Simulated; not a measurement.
The calculation used DFT PBE, scalar-relativistic, plane waves, PAW. Settings: cutoff 420 eV, Γ-centred meshes spaced at most about 0.3 Å⁻¹, and about 0.25 Å⁻¹ or finer for metals (2π included), Gaussian smearing. No spin polarisation in the final relaxations.

These are static total energies at zero pressure. Lower structures may exist.

Question: Which of these relaxed structures of GaAs is the lowest in energy?
A.

```xyz
2
Lattice="2.8597 0.0000 0.0000 -1.4299 2.4766 0.0000 0.0000 0.0000 5.4173" Properties=species:S:1:pos:R:3 pbc="T T T"
Ga    0.0000    0.0000    2.7087
As    0.0000    0.0000    0.0000
```

B.

```xyz
2
Lattice="0.0000 2.8727 2.8727 2.8727 0.0000 2.8727 2.8727 2.8727 0.0000" Properties=species:S:1:pos:R:3 pbc="T T T"
Ga    0.0000    0.0000    0.0000
As    4.3090    4.3090    4.3090
```

C.

```xyz
4
Lattice="4.0492 0.0000 0.0000 -2.0246 3.5067 0.0000 0.0000 0.0000 6.6730" Properties=species:S:1:pos:R:3 pbc="T T T"
Ga    0.0000    2.3378    6.6724
Ga    2.0246    1.1689    3.3359
As    0.0000    2.3378    2.4963
As    2.0246    1.1689    5.8328
```

D.

```xyz
8
Lattice="7.1034 0.0000 0.0000 0.0000 3.7394 0.0000 0.0000 0.0000 6.7035" Properties=species:S:1:pos:R:3 pbc="T T T"
Ga    1.1489    2.8045    4.3851
Ga    4.7006    2.8045    5.6701
Ga    2.4028    0.9348    1.0334
Ga    5.9545    0.9348    2.3183
As    0.8377    2.8045    1.8917
As    4.3894    2.8045    1.4600
As    2.7140    0.9348    5.2435
As    6.2657    0.9348    4.8118
```

Answer: B. It has the zinc blende type, space group F-43m (No. 216); the next, C, with the wurtzite type, space group P6_3mc (No. 186), lies 12 meV/atom higher. Counting As atoms around Ga (those within 1.25 times the shortest such distance or 1.15 times the sum of covalent radii, 1.27 where that leaves under three), the lowest and the next both have Ga 4.

For metals, differences of a few meV/atom aren't resolved. The F-43m cell at 23.7 Å³/atom was relaxed from a cell as deposited in COD. The P6_3mc cell at 23.7 Å³/atom was relaxed from a Materials Project cell. Cells relaxed within their symmetry can be saddle points. Some types were kept out of the candidates beforehand, so the set may lack a known form.

Cost: 4 of the runs behind this (PBE cell relaxation; inputs of 2 to 8 atoms) needed 33 s to 11 min of wall time each, on one thread of Arm Neoverse V2. Launch command: `dft run input.yaml --threads 1 --pin off --max-ram 2560MiB --backend cpu --events-out ev --progress --plain --runs-dir out`. The hosts were shared, and the program was a development build.
